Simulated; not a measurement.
Sr₄Tl₂CO₉ (Imm2) from a database structure at its r2SCAN geometry, run in a plane-wave code at 3 levels of theory. No spin polarisation and no zero-point or thermal motion.

The r2SCAN input:
```yaml
crystal:
  lattice:
    - [-2.5236757724, 9.3576945734, 2.5109676247]
    - [2.5236757724, -9.3576945734, 2.5109676247]
    - [2.5236757724, 9.3576945734, -2.5109676247]
  atoms:
    - { symbol: Sr, position: [0.1319329152, 0.5212268649, 0.6107060502] }
    - { symbol: Sr, position: [0.6421290327, 0.5317477562, 0.1103812765] }
    - { symbol: Sr, position: [0.9105208147, 0.5212268649, 0.3892939498] }
    - { symbol: Sr, position: [0.4213664797, 0.5317477562, 0.8896187235] }
    - { symbol: Tl, position: [0.2755335557, 0.0230332887, 0.2525002669] }
    - { symbol: Tl, position: [0.7705330218, 0.0230332887, 0.7474997331] }
    - { symbol: C, position: [-0.0110035444, -0.0110035444, 0.0] }
    - { symbol: O, position: [0.1683924844, 0.0274703857, 0.1409220987] }
    - { symbol: O, position: [0.886548287, 0.0274703857, 0.8590779013] }
    - { symbol: O, position: [0.2721065457, 0.5222556818, 0.7498508639] }
    - { symbol: O, position: [0.7724048178, 0.5222556818, 0.2501491361] }
    - { symbol: O, position: [0.6556284454, 0.021084373, 0.6345440725] }
    - { symbol: O, position: [0.3865403005, 0.021084373, 0.3654559275] }
    - { symbol: O, position: [0.8578220311, 0.0772515636, 0.2194295325] }
    - { symbol: O, position: [0.8578220311, 0.6383924986, 0.7805704675] }
    - { symbol: O, position: [0.2447227817, 0.2447227817, 0.0] }
kpoints:
  mp_grid: { grid: [8, 8, 8] }
  band_path:
    path:
      - [0.0, 0.0, 0.0]
      - [0.5, -0.5, 0.5]
      - [0.2681831614, -0.2681831614, 0.7318168386]
      - [-0.2681831614, 0.2681831614, 0.2681831614]
      - [0.2680004973, 0.2680004973, -0.2680004973]
      - [0.7319995027, -0.2680004973, 0.2680004973]
      - [0.0, 0.5, 0.0]
      - [0.25, 0.25, 0.25]
      - [0.5, 0.0, 0.0]
    npoints: 1
hamiltonian:
  xc: r2scan
scf:
  occupations: { method: fixed }
  n_extra_bands: 8
output:
  forces: true
  stress: true
  eigenvalues: true
```

Main results, then, where recorded, the levels near the gap in eV from the Fermi energy (columns number the bands from 0), one row a point of the path (Γ, X, F₀, Σ₀, Λ₀, G₀, R, W, S):
```
Crystal: 16 atoms, lattice volume = 237.194 Å³
Symmetry: 4 space group operations
Space group: Imm2 (ITA 44)
```
```
Basis set: ecut = 500 eV, 5991 PW (Γ), FFT grids on a1+a2, a2+a3, a3
Bands: 70, of which v1, the nominal top of the filled ones, is band 62 counted from 1 (61 counted from 0)
k-points: 95 of 512 (time reversal used)
Free energy (F): -42518.169108 eV
Fermi energy:    7.776516 eV
--- Forces (eV/Å), atoms counted from 1 ---
  atom   1  Sr      0.00000    -0.00249    -0.00021
  atom   2  Sr      0.00000    -0.00321    -0.00016
  atom   3  Sr      0.00000      0.00249    -0.00021
  atom   4  Sr      0.00000      0.00321    -0.00016
  atom   5  Tl      0.00000      0.00035    -0.00017
  atom   6  Tl      0.00000    -0.00035    -0.00017
  atom   7  C       0.00000      0.00000      0.00011
  atom   8  O       0.00000      0.00116      0.00017
  atom   9  O       0.00000    -0.00116      0.00017
  atom  10  O       0.00000    -0.00007    -0.00015
  atom  11  O       0.00000      0.00007    -0.00015
  atom  12  O       0.00000      0.00028    -0.00012
  atom  13  O       0.00000    -0.00028    -0.00012
  atom  14  O       0.00017      0.00000      0.00006
  atom  15  O     -0.00017      0.00000      0.00006
  atom  16  O       0.00000      0.00000      0.00098
--- Stress (GPa, compression-positive) ---
        0.011119       0.000000       0.000000
        0.000000       0.006076       0.000000
        0.000000       0.000000       0.012880
  P = ⅓ Tr σ = 0.0100 GPa (0.100 kbar)
```
```tsv
band_59	band_60	band_61	band_62	band_63	band_64
-0.959	-0.885	-0.885	1.753	2.944	4.773
-0.927	-0.892	-0.886	2.089	2.891	4.764
-1.008	-0.304	-0.155	3.365	3.440	5.497
-1.008	-0.304	-0.155	3.365	3.440	5.497
-0.795	-0.288	-0.136	3.375	3.445	5.412
-0.795	-0.288	-0.136	3.375	3.445	5.412
-0.338	-0.106	0.000	4.406	4.550	4.823
-0.338	-0.088	-0.015	4.450	4.504	4.828
-0.793	-0.227	-0.168	3.404	3.442	5.419
```

With r2SCAN the valence top lies at R and the conduction bottom at Γ, 1.75 eV higher; the smallest vertical gap, at Γ, is 2.64 eV.

**Question.** In the first input these blocks are replaced (the band path and keys that only write files left aside):
```yaml
kpoints:
  mp_grid: { grid: [4, 4, 4] }
hamiltonian:
  xc: hse06
```
What comes out?

**Answer.**
```
Basis set: ecut = 420 eV, 4675 PW (Γ), FFT grids on a1+a2, a2, a2+a3
Bands: 70, of which v1, the nominal top of the filled ones, is band 62 counted from 1 (61 counted from 0)
k-points: 18 of 64 (time reversal used)
Exchange kernel: α = 0.2500, screened, ω = 0.2079 Å⁻¹, Wigner–Seitz truncation, v(0) = 1045.9437 eV·Å³, q-mesh 4×4×4
hybrid outer 1: dexx = +6.828e-2 eV, tail = 1.23e-4 eV
hybrid outer 2: dexx = +1.977e-6 eV, tail = 2.52e-8 eV, Δε = 1.83e-3 eV, ΔF = 1.77e-2 eV/Å
hybrid outer 3: dexx = +9.363e-10 eV, tail = 1.01e-9 eV, Δε = 3.63e-5 eV, ΔF = 1.82e-4 eV/Å
Free energy (F): -42447.524738 eV
Fermi energy:    7.221229 eV
--- Forces (eV/Å), atoms counted from 1 ---
  atom   1  Sr      0.00000      0.06893    -0.02153
  atom   2  Sr      0.00000      0.04955    -0.02382
  atom   3  Sr      0.00000    -0.06893    -0.02153
  atom   4  Sr      0.00000    -0.04955    -0.02382
  atom   5  Tl      0.00000    -0.02578      0.00408
  atom   6  Tl      0.00000      0.02578      0.00408
  atom   7  C       0.00000      0.00000      0.07199
  atom   8  O       0.00000      0.29157    -0.01716
  atom   9  O       0.00000    -0.29157    -0.01716
  atom  10  O       0.00000    -0.00362      0.00211
  atom  11  O       0.00000      0.00362      0.00211
  atom  12  O       0.00000      0.28171    -0.00899
  atom  13  O       0.00000    -0.28171    -0.00899
  atom  14  O     -0.39576      0.00000      0.24134
  atom  15  O       0.39576      0.00000      0.24134
  atom  16  O       0.00000      0.00000    -0.42407
--- Stress (GPa, compression-positive) ---
       -0.750977       0.000000       0.000000
        0.000000      -1.223471       0.000000
        0.000000       0.000000      -0.847718
  P = ⅓ Tr σ = -0.9407 GPa (-9.407 kbar)
```
```tsv
band_59	band_60	band_61	band_62	band_63	band_64
-1.195	-1.077	-1.075	2.509	3.860	5.658
-1.202	-1.078	-1.076	2.861	3.810	5.643
-1.228	-0.339	-0.176	4.282	4.376	6.532
-1.228	-0.339	-0.176	4.282	4.376	6.532
-1.097	-0.317	-0.153	4.292	4.383	6.441
-1.097	-0.317	-0.153	4.292	4.383	6.441
-0.400	-0.109	0.000	5.442	5.499	5.506
-0.400	-0.093	-0.014	5.469	5.496	5.540
-1.094	-0.250	-0.188	4.330	4.372	6.448
```
HSE06 gives an indirect gap of 2.51 eV, from R to Γ; the least direct gap is 3.58 eV at Γ. The mean pressure at these positions is -0.9 GPa, compression counted positive. (The program warns that its thresholds are loose for a hybrid's stress.)

PBE0. Against the first input these blocks differ (the band path and keys that only write files left aside):
```yaml
kpoints:
  mp_grid: { grid: [4, 4, 4] }
hamiltonian:
  xc: pbe0
```

```
Basis set: ecut = 420 eV, 4675 PW (Γ), FFT grids on a1+a2, a2+a3, a3
Bands: 70, of which v1, the nominal top of the filled ones, is band 62 counted from 1 (61 counted from 0)
k-points: 18 of 64 (time reversal used)
Exchange kernel: α = 0.2500, full range, Wigner–Seitz truncation, v(0) = 20164.1865 eV·Å³, q-mesh 4×4×4
hybrid outer 1: dexx = +9.350e-2 eV, tail = 1.38e-4 eV
hybrid outer 2: dexx = +4.194e-6 eV, tail = 4.23e-8 eV, Δε = 4.63e-3 eV, ΔF = 7.26e-3 eV/Å
Free energy (F): -42441.705169 eV
Fermi energy:    6.833254 eV
--- Forces (eV/Å), atoms counted from 1 ---
  atom   1  Sr      0.00000      0.06145    -0.02245
  atom   2  Sr      0.00000      0.04295    -0.02339
  atom   3  Sr      0.00000    -0.06145    -0.02245
  atom   4  Sr      0.00000    -0.04295    -0.02339
  atom   5  Tl      0.00000    -0.02515      0.00418
  atom   6  Tl      0.00000      0.02515      0.00418
  atom   7  C       0.00000      0.00000      0.07381
  atom   8  O       0.00000      0.29780    -0.01674
  atom   9  O       0.00000    -0.29780    -0.01674
  atom  10  O       0.00000    -0.00342      0.00239
  atom  11  O       0.00000      0.00342      0.00239
  atom  12  O       0.00000      0.29248    -0.00838
  atom  13  O       0.00000    -0.29248    -0.00838
  atom  14  O     -0.39612      0.00000      0.24075
  atom  15  O       0.39612      0.00000      0.24075
  atom  16  O       0.00000      0.00000    -0.42657
--- Stress (GPa, compression-positive) ---
       -0.855098       0.000000       0.000000
        0.000000      -1.347694       0.000000
        0.000000       0.000000      -0.945377
  P = ⅓ Tr σ = -1.0494 GPa (-10.494 kbar)
```
```tsv
band_59	band_60	band_61	band_62	band_63	band_64
-1.201	-1.080	-1.079	3.223	4.606	6.407
-1.213	-1.082	-1.081	3.587	4.555	6.391
-1.238	-0.340	-0.174	5.039	5.133	7.304
-1.238	-0.340	-0.174	5.039	5.133	7.304
-1.113	-0.318	-0.151	5.048	5.140	7.213
-1.113	-0.318	-0.151	5.048	5.140	7.213
-0.395	-0.111	0.000	6.200	6.232	6.239
-0.395	-0.095	-0.014	6.211	6.221	6.297
-1.110	-0.250	-0.186	5.086	5.130	7.220
```

PBE0 gives an indirect gap of 3.22 eV, from R to Γ; the least direct gap is 4.30 eV at Γ. With the atoms held, the mean pressure is -1.0 GPa (compression positive). (The program warns that its thresholds are loose for a hybrid's stress.)

The hybrids run on coarser meshes, which limits their stresses and small splittings of levels.

Totals of different functionals can't be compared.

Spin-orbit coupling is left out; in compounds of Pb, Bi, Tl or Hg it can lower a gap by up to about 1 eV, split its edges or invert the bands.

Wall-clock times with 16 atoms in the input: r2SCAN single point, 26 s; PBE band structure, 58 s; PBE0 single point, 2.2 min; r2SCAN relaxation, 2.6 min; HSE06 single point, 2.7 min; PBE relaxation, 7.1 min. They ran on one NVIDIA H100 GPU, with 2 threads of AMD EPYC 7R13 (Zen 3). Each time covers all that its run computed. The hosts were shared with other jobs. The program was a development build.
